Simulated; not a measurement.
# EuFe2As2 (I4/mmm): further runs

The runs below take EuFe2As2 through relaxation of cell and atoms, single point, with BLYP+D4, PBE.

All numbers are computed with an electronic-structure code; they aren't measurements. Logs are shortened: lines on timing, memory, paths and dates and some standing lists are left out, and cuts for length are marked.

**1. The structure**

Symmetry: I4/mmm, No. 139, tetragonal system. Conventional cell: a = 3.906 Å, b = 3.906 Å, c = 12.125 Å, α = 90.00°, β = 90.00°, γ = 90.00°. Eu (site symmetry 4/mmm) has 8 As at 3.23 Å and 8 Fe at 3.61 Å as nearest neighbours. As (site symmetry 4mm) has 4 Fe at 2.38 Å as nearest neighbours. Around Fe (site symmetry -4m2) lie 4 As at 2.38 Å.

**2. Relaxation of cell and atoms, BLYP+D4, collinear spin, ferromagnetic start**

input.yaml reads:

```yaml
crystal:
  lattice:
    - [-1.9531, 1.9531, 6.06235]
    - [1.9531, -1.9531, 6.06235]
    - [1.9531, 1.9531, -6.06235]
  atoms:
    - { symbol: Eu, position: [0.0, 0.0, 0.0], spin: 7.0 }
    - { symbol: As, position: [0.6375, 0.6375, 0.0] }
    - { symbol: As, position: [0.3625, 0.3625, 0.0] }
    - { symbol: Fe, position: [0.75, 0.25, 0.5], spin: 3.0 }
    - { symbol: Fe, position: [0.25, 0.75, 0.5], spin: 3.0 }
hamiltonian:
  xc: blyp
  pseudopotentials: { kind: paw }
  dispersion: d4
magnetization:
  spin_polarized: true
kpoints:
  mp_grid: { grid: [10, 10, 10] }
scf:
  occupations: { method: fermi_dirac, width: 0.05 }
output:
  forces: true
  stress: true
relax:
  f_tol: 0.01
  max_steps: 40
  cell: { stress_tol: 0.05 }
```

Potentials or basis: built-in PAW.

On the command line:

```bash
dft run input.yaml --threads 2 --pin off --max-ram 5632MiB --backend cpu --events-out ev --progress --plain --runs-dir out
```

Log:

```text
Warning: RAYON_NUM_THREADS=2 ignored (pool sized by the plan → 2); use --threads N
basis.fft_grid_basis auto: the FFT boxes are laid along the combinations [[1, 0, 1], [0, 1, 1], [0, 0, 1]] of the cell's own vectors, 3.906, 3.906 and 6.662 Å long. The dense box has 27×27×45 points. Along the cell's own vectors, as sized, it would have 45×45×45, 2.78 times as many. Of the 16 symmetry operations that the crystal satisfies within crystal.symmetry.tolerance (time reversal apart; of a slab, those that keep its plane) the dense box along the cell's own vectors carries 16, and the one as laid loses 12 of those. basis.fft_grid_basis: typed keeps the cell's own vectors: state it where this run's energies or levels are differenced outside the engine with another run's, or held beside a run that keeps those vectors.
Engine: dft, x86_64-unknown-linux-gnu
Pseudopotentials: kind: paw
Pseudopotential: Eu, paw, valence charge 17, recommended cutoff 420 eV (normal), Eu.paw
Pseudopotential: As, paw, valence charge 15, recommended cutoff 420 eV (normal), As.paw
Pseudopotential: Fe, paw, valence charge 16, recommended cutoff 420 eV (normal), Fe.paw
Functional definition: BLYP
  parameter beta = 0.0042
  parameter a = 0.04918
  parameter b = 0.132
  parameter c = 0.2533
  parameter d = 0.349
  exchange = b88_x(beta = beta)
  correlation = lyp_c(a = a, b = b, c = c, d = d)
Crystal: 5 atoms, lattice volume = 92.502 Å³
Basis set: ecut = 420 eV, 1849 PW (Γ), FFT grids on a1+a3, a2+a3, a3, exchange–correlation on 54×54×90 points (8 copies of the dense FFT grid, shifted against one another)
Bands: 56, of which v1, the nominal top of the filled ones, is band 40 counted from 1 (39 counted from 0)
Symmetry: 16 space group operations
Space group: I4/mmm (ITA 139), of the structure as read, at distance tolerance 4.5e-5 Å
Magnetic group: BNS 139.531 (UNI 1191), of the structure as read, at distance tolerance 4.5e-5 Å
k-points: 102 of 1000
Non-local potential: Eu, projectors of the file, l = 0: 3, l = 1: 2, l = 2: 2, l = 3: 3
Non-local potential: As, projectors of the file, l = 0: 2, l = 1: 2, l = 2: 3, l = 3: 1
Non-local potential: Fe, projectors of the file, l = 0: 3, l = 1: 2, l = 2: 3, l = 3: 1
PAW form: soft (Blöchl's): semilocal exchange-correlation on the pseudo side does not see the compensation charge
PAW frozen core: Eu, regenerated for the run's functional, and the local potential with it (the file was generated under x = pbe(κ = 0.804, μ = 0.2195149727645171), c = pbe(β = 0.06672455060314922))
PAW frozen core: As, regenerated for the run's functional, and the local potential with it (the file was generated under x = pbe(κ = 0.804, μ = 0.2195149727645171), c = pbe(β = 0.06672455060314922))
PAW frozen core: Fe, regenerated for the run's functional, and the local potential with it (the file was generated under x = pbe(κ = 0.804, μ = 0.2195149727645171), c = pbe(β = 0.06672455060314922))
PAW one-centre angular grid: Eu, 590 points (default); XC on 64 Gauss nodes
PAW one-centre angular grid: As, 590 points (default); XC on 64 Gauss nodes
PAW one-centre angular grid: Fe, 590 points (default); XC on 64 Gauss nodes
Initial density: superposition of atomic densities (chi_scale 0.1, normalization cell)
Starting moments: Σ|m| = 13 μB on 3 of 5 sites
Initial wavefunctions: pseudopotential atomic-orbital guess
Functional: x = b88, c = lyp
iter 1 solved again at ethr=1.68e-3 eV; its pass at ethr=3.10e-3 eV (dr2=1.33e0 eV) is discarded
SCF iter   1: F=—  HF=-27500.326849 eV  |F-HF|=—  |Δ(HF+E_count)|=         —  Δρ=2.70e-2 (↑2.70e-2 ↓2.51e-2)  dr2=1.34e0  dr2_m=3.31e-1  M=12.098 μB ∫|m|=12.328 μB  β_m=0.30  ethr=1.68e-3  ⟨swp⟩=1.3  Hψ=52100  notcnv=0
Mixer restart at iter 1: flushing history
preconditioner: auto → Kerker (q_TF=auto, 2.657 Å⁻¹)  [metal: Δε(μ)=0.010 eV  Ē_g=9.711 eV  σ=0.050 eV  W_gap=0.05  n_scr=32 (ndim 8)  ℏωp=24.7 eV  f_vac=0.000  D(μ)=7.65/eV (n_scr^D=94)]
spin=Collinear: Kerker preconditioning applied to the charge; magnetization (m = ρ↑ − ρ↓) channel mixes plain (no charge-response kernel on spin).
SCF iter   2: F=—  HF=-27500.939823 eV  |F-HF|=—  |Δ(HF+E_count)|=   6.13e-1  Δρ=1.89e-2 (↑1.79e-2 ↓1.89e-2)  dr2=1.25e0  dr2_m=1.67e-1  M=11.931 μB ∫|m|=12.186 μB  β_m=0.54  ethr=1.68e-3  ⟨swp⟩=2.4  Hψ=15546  notcnv=0
SCF iter   3: F=—  HF=-27502.144817 eV  |F-HF|=—  |Δ(HF+E_count)|=    1.20e0  Δρ=1.80e-2 (↑1.15e-2 ↓1.80e-2)  dr2=1.17e0  dr2_m=1.12e-1  M=11.693 μB ∫|m|=11.993 μB  β_m=0.57  ethr=1.59e-3  ⟨swp⟩=2.3  Hψ=15388  notcnv=0  defer=252
[... 210 lines left out ...]
SCF iter  10: F=—  HF=-27503.441958 eV  |F-HF|=—  |Δ(HF+E_count)|=   1.87e-9  Δρ=1.54e-6 (↑1.54e-6 ↓1.16e-6)  dr2=8.47e-9  dr2_m=4.02e-11  M=6.800 μB ∫|m|=7.077 μB  β_m=0.94  ethr=2.62e-12  ⟨swp⟩=2.0  Hψ=15743  notcnv=0
SCF iter  11: F=-27503.441958 eV  HF=-27503.441958 eV  |F-HF|=3.60e-9  |Δ(HF+E_count)|=  4.11e-10  Δρ=1.77e-6 (↑1.77e-6 ↓3.66e-7)  dr2=3.55e-9  dr2_m=5.50e-10  M=6.800 μB ∫|m|=7.077 μB  ethr=2.62e-12  ⟨swp⟩=2.3  Hψ=32276  notcnv=0
SCF 10 converged in 11 iterations: F = -27503.441958 eV  dr2 = 3.55e-9
relax step  10: F+E_penalty+E_count = -27503.44195822 eV  Δ(F+E_penalty+E_count) = -5.223e-5 eV  max|allowed force component| = 2.249e-3 eV/Å  Δτ_max = 0.0006 Å  P = +0.001 GPa  Ω = 85.056 Å³  energy of the carried Pulay correction = +3.247e-5 eV  (11 SCF iters, dr2 threshold 6.28e-9 eV, accepted)
iter 1 solved again at ethr=5.20e-8 eV; its pass at ethr=3.10e-3 eV (dr2=4.11e-5 eV) is discarded
SCF iter   1: F=—  HF=-27503.441921 eV  |F-HF|=—  |Δ(HF+E_count)|=         —  Δρ=3.20e-6 (↑3.00e-6 ↓3.20e-6)  dr2=1.14e-8  dr2_m=6.69e-10  M=6.800 μB ∫|m|=7.077 μB  β_m=0.65  ethr=5.20e-8  ⟨swp⟩=3.9  Hψ=77968  notcnv=0
preconditioner: auto → Kerker (q_TF=auto, 2.695 Å⁻¹)  [metal: Δε(μ)=0.009 eV  Ē_g=9.671 eV  σ=0.050 eV  W_gap=0.05  n_scr=32 (ndim 8)  ℏωp=25.8 eV  f_vac=0.000  D(μ)=3.83/eV (n_scr^D=32)]
spin=Collinear: Kerker preconditioning applied to the charge; magnetization (m = ρ↑ − ρ↓) channel mixes plain (no charge-response kernel on spin).
SCF iter   2: F=—  HF=-27503.441922 eV  |F-HF|=—  |Δ(HF+E_count)|=   1.05e-6  Δρ=1.33e-6 (↑1.33e-6 ↓1.00e-6)  dr2=1.76e-9  dr2_m=3.05e-10  M=6.800 μB ∫|m|=7.077 μB  β_m=0.55  ethr=1.44e-11  ⟨swp⟩=3.0  Hψ=24598  notcnv=0
SCF iter   3: F=—  HF=-27503.441922 eV  |F-HF|=—  |Δ(HF+E_count)|=   1.52e-8  Δρ=5.81e-7 (↑5.81e-7 ↓5.09e-7)  dr2=6.27e-10  dr2_m=2.44e-11  M=6.800 μB ∫|m|=7.077 μB  β_m=0.59  ethr=2.22e-12  ⟨swp⟩=2.0  Hψ=19321  notcnv=0
SCF iter   4: F=—  HF=-27503.441922 eV  |F-HF|=—  |Δ(HF+E_count)|=   4.55e-9  Δρ=2.10e-7 (↑1.81e-7 ↓2.10e-7)  dr2=9.31e-11  dr2_m=7.45e-13  M=6.800 μB ∫|m|=7.077 μB  β_m=0.74  ethr=1.00e-12  ⟨swp⟩=2.1  Hψ=13209  notcnv=0
SCF iter   5: F=—  HF=-27503.441922 eV  |F-HF|=—  |Δ(HF+E_count)|=  4.37e-10  Δρ=2.59e-7 (↑2.59e-7 ↓2.53e-7)  dr2=2.44e-10  dr2_m=4.29e-13  M=6.800 μB ∫|m|=7.077 μB  β_m=0.87  ethr=1.00e-12  ⟨swp⟩=1.0  Hψ=11424  notcnv=0
SCF iter   6: F=—  HF=-27503.441922 eV  |F-HF|=—  |Δ(HF+E_count)|=  2.33e-10  Δρ=1.81e-7 (↑1.81e-7 ↓1.52e-7)  dr2=1.67e-10  dr2_m=9.43e-13  M=6.800 μB ∫|m|=7.077 μB  β_m=0.93  ethr=1.00e-12  ⟨swp⟩=1.9  Hψ=12324  notcnv=0
SCF iter   7: F=—  HF=-27503.441922 eV  |F-HF|=—  |Δ(HF+E_count)|=  5.09e-11  Δρ=1.67e-7 (↑1.67e-7 ↓1.21e-7)  dr2=1.17e-10  dr2_m=1.37e-12  M=6.800 μB ∫|m|=7.077 μB  β_m=0.97  ethr=1.00e-12  ⟨swp⟩=1.0  Hψ=11424  notcnv=0
SCF iter   8: F=—  HF=-27503.441922 eV  |F-HF|=—  |Δ(HF+E_count)|=  6.55e-11  Δρ=5.86e-8 (↑5.86e-8 ↓4.91e-8)  dr2=6.94e-12  dr2_m=4.43e-13  M=6.800 μB ∫|m|=7.077 μB  β_m=0.80  ethr=1.00e-12  ⟨swp⟩=2.0  Hψ=13515  notcnv=0
SCF iter   9: F=-27503.441922 eV  HF=-27503.441922 eV  |F-HF|=1.46e-11  |Δ(HF+E_count)|=  7.28e-12  Δρ=1.02e-7 (↑1.02e-7 ↓5.18e-8)  dr2=1.78e-11  dr2_m=1.15e-12  M=6.800 μB ∫|m|=7.077 μB  ethr=1.00e-12  ⟨swp⟩=3.0  Hψ=37944  notcnv=0
SCF 11 converged in 9 iterations: F = -27503.441922 eV  dr2 = 1.78e-11
relax step  11: F+E_penalty+E_count = -27503.44192243 eV  Δ(F+E_penalty+E_count) = +3.579e-5 eV  max|allowed force component| = 2.271e-3 eV/Å  Δτ_max = 0.0000 Å  P = +0.001 GPa  Ω = 85.056 Å³  stress off target by 4.65e-3 GPa  SCF on the basis re-selected at this cell (its energy is not comparable with the rows above)  (9 SCF iters)
basis re-selected at this cell: Δ(F+E_penalty+E_count) = +3.579e-5 eV, ΔP = -0.000 GPa vs the last step (what re-selecting the basis moved, of the pressure what is left beyond the Pulay correction that the steps carried, after the strain that the cell walked since its last selection, with what the two solves' SCF thresholds leave and, on support functions, any second-order correction that the steps lacked; it is no measure of the basis error at this ecutwfc). This SCF's stress stands 4.65e-3 GPa from its target on what of the cell is left free (relax.cell.stress_tol is 5.00e-2 GPa) and its largest allowed force component is 2.27e-3 eV/Å (relax.f_tol is 1.00e-2 eV/Å): within both
SCF converged after 9 iterations
Magnetization: 6.8001 μB (42.9001 up, 36.0999 down)
Absolute magnetization: 7.0743 μB (∫|ρ↑−ρ↓|, with the PAW one-centre terms)
Spin contamination: 0.1905 ħ² per cell (⟨S²⟩ above its minimum at these occupations)
Per-site moments (μB) at R_I (Å): [(6.726107131957007, 1.313557286817941), (-0.016116551425124737, 0.9525536342738932), (-0.016116551425124095, 0.9525536342738935), (-0.04183756447847921, 0.9525536342738932), (-0.041837564478479215, 0.9525536342738932)]
Free energy (F): -27503.441922 eV
Harris-Foulkes:  -27503.441922 eV  (|F-HF|=1.46e-11)
Internal energy: -27503.409244 eV  (E = F + TS)
E sigma→0 (E₀):  -27503.425583 eV
Entropy (-TS):   -0.032679 eV (-6.536 meV/atom)
Fermi energy:    15.841129 eV
--- Per-component energies (eV) ---
  E_band       = -742.928486
  E_kinetic    = 1282.659698
  E_local      = -10243.337428  (includes V_loc(G=0)·N_el)
  E_nonlocal   = -447.244677
  E_hartree    = 4838.129012
  E_xc         = -569.410819
  E_vxc        = -661.770672  (∫ρ·V_xc dr)
  E_paw        = -12857.866413  (= ΣΔE_a)
  E_vpaw       = -349.495622  (= ΣTr[D̂ρ^β])
  E_aug_tail   = 0.001764  (compensation charges beyond the density's cutoff)
  E_ewald      = -9503.157659
  E_disp       = -3.741862  (pairwise vdW)
  E_core_change = 0.559140  (= ΣΔE_core)
  E_smearing   = -0.032679  (= −TS)
  E_closure    = -0.000000  (closes the sum)
  Σ components = -27503.441922   (vs F -27503.441922, Δ=0.00e0)
--- Forces (eV/Å), atoms counted from 1 ---
  atom   1  Eu     0.00000000     0.00000000     0.00000000
  atom   2  As     0.00000000     0.00000000    -0.00227090
  atom   3  As     0.00000000     0.00000000     0.00227090
  atom   4  Fe     0.00000000     0.00000000     0.00000000
  atom   5  Fe     0.00000000     0.00000000     0.00000000
  max |Σ_I F_I| component: 2.26e-17 eV/Å
--- Stress (GPa, compression-positive) ---
       -0.000658      -0.000000      -0.000000
       -0.000000      -0.000658       0.000000
        0.000000       0.000000       0.004652
  P = ⅓ Tr σ = 0.0011 GPa (0.011 kbar)
--- Relaxed structure (9 steps of the walk, 9 accepted, 2 SCFs on fresh bases) ---
  F+E_penalty+E_count = -27503.44192243 eV   max|allowed force component| = 2.271e-3 eV/Å   (the final SCF, on the basis selected at the relaxed cell)
  cell:  # Å, volume = 85.0559 Å³
    - [-1.9751942161648048, 1.9751942161648048, 5.450356358908492]
    - [1.9751942161648048, -1.9751942161648048, 5.450356358908492]
    - [1.9751942161648048, 1.9751942161648048, -5.450356358908492]
  atoms:
    - { symbol: Eu, position: [-2.8257019679284377e-19, -2.825701967928439e-19, -7.041290005191801e-35] }
    - { symbol: As, position: [0.6402558244176533, 0.6402558244176533, 3.3399354598227936e-34] }
    - { symbol: As, position: [0.35974417558234684, 0.35974417558234684, 1.56795502593661e-34] }
    - { symbol: Fe, position: [0.75, 0.25, 0.5] }
    - { symbol: Fe, position: [0.25, 0.75, 0.5] }
```

Wall time 7.5 min (2 threads of Intel Xeon Platinum 8259CL at 2.50GHz (Skylake/Cascade Lake), shared host); peak memory 1.4 GiB.

What came out:

* Free energy: -27503.4419 eV
* Relaxed volume: 17.01 Å³/atom
* Relaxed cell: a = 6.124 Å, b = 6.124 Å, c = 6.124 Å, α = 142.37°, β = 142.37°, γ = 54.27°
* Space group after relaxing (to 0.05 Å): I4/mmm (No. 139)
* Energy gained by relaxing: 42.4 meV/atom
* Ionic steps: 11
* Pressure after relaxing: 0.0 GPa
* Net moment: 6.80 μB per cell
* Absolute moment: 7.07 μB per cell
* Site moments: Eu +6.73; As -0.02; Fe -0.04 μB

Forces on the atoms (eV/Å):
```
Eu   0.000  0.000  0.000
As   0.000  0.000 -0.002
As   0.000  0.000  0.002
Fe   0.000  0.000  0.000
Fe   0.000  0.000  0.000
```

The path:
```
step  energy change (eV)  largest force (eV/Å)  volume (Å³)
   1              0.0000                0.6499        92.50
   2             -0.1107                0.5578        86.68
   3             -0.1413                0.0896        86.73
   4             -0.1688                0.0325        86.50
   5             -0.1988                0.4421        85.99
   6             -0.2053                0.2358        86.26
   7             -0.2142                0.0110        85.35
   8             -0.2145                0.0007        85.11
   9             -0.2120                0.0011        85.11
  10             -0.2121                0.0022        85.06
  11             -0.2120                0.0023        85.06
```

Final structure:
```
CELL_PARAMETERS angstrom
-1.97519 1.97519 5.45036
1.97519 -1.97519 5.45036
1.97519 1.97519 -5.45036
ATOMIC_POSITIONS crystal
Eu 0.00000 0.00000 0.00000
As 0.64026 0.64026 0.00000
As 0.35974 0.35974 0.00000
Fe 0.75000 0.25000 0.50000
Fe 0.25000 0.75000 0.50000
```

Caveat: the plane-wave basis is chosen anew once the cell has moved, so the energies of steps on either side of that aren't comparable; spin-orbit coupling is left out, which moves the levels of the heavy elements; without U or exact exchange the f levels are misplaced, which can close gaps and shift moments and volumes; only a ferromagnetic start was run, and an antiferromagnetic order may lie lower in energy; the PAW data sets come from PBE, with cores solved anew for the run's functional, which leaves a small shift of forces and pressure.

**3. Single point, PBE, collinear spin, ferromagnetic start**

Changes to input.yaml since step 2:

```diff
@@ -12,5 +12,4 @@
 hamiltonian:
-  xc: blyp
+  xc: pbe
   pseudopotentials: { kind: paw }
-  dispersion: d4
 magnetization:
@@ -20,3 +19,3 @@
 scf:
-  occupations: { method: fermi_dirac, width: 0.05 }
+  occupations: { method: gaussian, width: 0.015 }
 output:
@@ -24,5 +23,2 @@
   stress: true
-relax:
-  f_tol: 0.01
-  max_steps: 40
-  cell: { stress_tol: 0.05 }
+  eigenvalues: true
```

Potentials or basis: built-in PAW.

On the command line:

```bash
dft run input.yaml --threads 2 --pin off --max-ram 5632MiB --backend cpu --events-out ev --progress --plain --runs-dir out
```

Run time: 2.5 min. Hardware: 2 threads of Intel Xeon Platinum 8259CL at 2.50GHz (Skylake/Cascade Lake), shared host; peak memory 2.8 GiB.

Results (log left out):

```yaml
Free_energy: -27442.4521 eV
Pressure: -5.9 GPa
Largest_force: 0.628 eV/Å
Band_gap_on_the_k_mesh: none (metal or under the smearing width)
Net_moment: 8.51 μB per cell
Absolute_moment: 8.86 μB per cell
Site_moments: Eu +6.78; As -0.06; Fe +0.79 μB
```

Forces on the atoms (eV/Å):
```
Eu   0.000  0.000  0.000
As   0.000  0.000  0.628
As   0.000  0.000 -0.628
Fe   0.000  0.000  0.000
Fe   0.000  0.000  0.000
```

Stress tensor (GPa, compression positive):
```
-6.13  0.00  0.00
 0.00 -6.13  0.00
 0.00  0.00 -5.55
```

Levels at points of the mesh, in eV from the Fermi level:
Spin up:
| k point | band 40 | band 41 | band 42 | band 43 | band 44 | band 45 | band 46 | band 47 | band 48 | band 49 |
| --- | --- | --- | --- | --- | --- | --- | --- | --- | --- | --- |
| (0.00, 0.00, 0.00) | -0.36 | -0.32 | -0.32 | -0.32 | -0.21 | 0.29 | 2.04 | 2.04 | 2.16 | 2.78 |
| (0.00, 0.00, -0.50) | -0.44 | -0.36 | -0.35 | -0.34 | -0.31 | -0.09 | 0.50 | 0.52 | 2.79 | 3.97 |
| (0.00, -0.50, 0.00) | -0.36 | -0.33 | -0.32 | -0.32 | 0.15 | 0.32 | 0.83 | 1.91 | 2.29 | 2.94 |
| (-0.50, -0.50, -0.50) | -0.43 | -0.36 | -0.03 | -0.03 | 0.19 | 0.29 | 0.63 | 1.76 | 1.76 | 2.79 |
Spin down:
| k point | band 34 | band 35 | band 36 | band 37 | band 38 | band 39 |
| --- | --- | --- | --- | --- | --- | --- |
| (0.00, 0.00, 0.00) | 0.31 | 0.31 | 0.37 | 0.74 | 0.85 | 2.30 |
| (0.00, 0.00, -0.50) | -1.01 | -0.36 | -0.20 | 0.12 | 0.12 | 1.01 |
| (0.00, -0.50, 0.00) | -0.65 | -0.61 | -0.49 | 0.75 | 0.98 | 1.21 |
| (-0.50, -0.50, -0.50) | 0.25 | 0.39 | 0.46 | 0.46 | 0.85 | 1.54 |

Caveat: spin-orbit coupling is left out, which moves the levels of the heavy elements; without U or exact exchange the f levels are misplaced, which can close gaps and shift moments and volumes; only a ferromagnetic start was run, and an antiferromagnetic order may lie lower in energy. The state reached can hang on the start; a lower one may exist.
